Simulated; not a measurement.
This input for AlN was spoiled on purpose:

```yaml
crystal:
  lattice:
    - [3.106784714904, 2.886744231186e-11, 0.0]
    - [-1.553392357477, 2.690554487182, 0.0]
    - [0.0, 0.0, 4.9780453772]
  atoms:
    - { symbol: Al, position: [0.3333333333333, 0.6666666666667, 0.0016092452] }
    - { symbol: Al, position: [0.6666666666667, 0.3333333333333, 0.5016092452] }
    - { symbol: "N", position: [0.3333333333333, 0.6666666666667, 0.3833907548] }
    - { symbol: "N", position: [0.6666666666667, 0.3333333333333, 0.8833907548] }
basis:
  ecutwfc: 500
  ecutrho_ratio: 4
kpoints:
  mp_grid: { grid: [8, 8, 6] }
hamiltonian:
  xc: r2scan
scf:
  max_iter: 75
output:
  forces: true
  stress: true
```

Launched as:
```sh
dft run input.yaml --threads 4 --pin off --max-ram 7168MiB --backend cpu --events-out ev --progress --plain --runs-dir out
```

Q: What is wrong with it?

A: No occupation method. Against the sound input: scf.occupations: {"method": "gaussian", "width": 0.05} → null (the cap on iterations is only a precaution).

What the program printed:

```
Error: YAML parse error: `scf.occupations.method` is required: fixed only where the cell keeps a band gap throughout the run, explicit beside scf.occupations.values (under evaluate: without them), else a smearing such as fermi_dirac (scf.occupations.width is optional; its entry in the input reference gives the default)
```

The input was refused before any iteration. Cost: 0.03 s on 4 threads of Intel(R) Xeon(R) Platinum 8259CL CPU @ 2.50GHz (Skylake/Cascade Lake), on a shared host, peak memory 0.029 GiB. The run before the change (r²SCAN, 500 eV, 8×8×6 mesh) gave:

```tsv
run	P (GPa)	gap on the mesh (eV)	cell moment (μB)	largest force component (eV/Å)
sound	0.0	4.88	–	0.010
```

The chain of runs began from a cell as deposited in COD, expanded in volume.

Of that run: Kohn–Sham gaps of semilocal functionals lie under measured ones, often by a third or more.
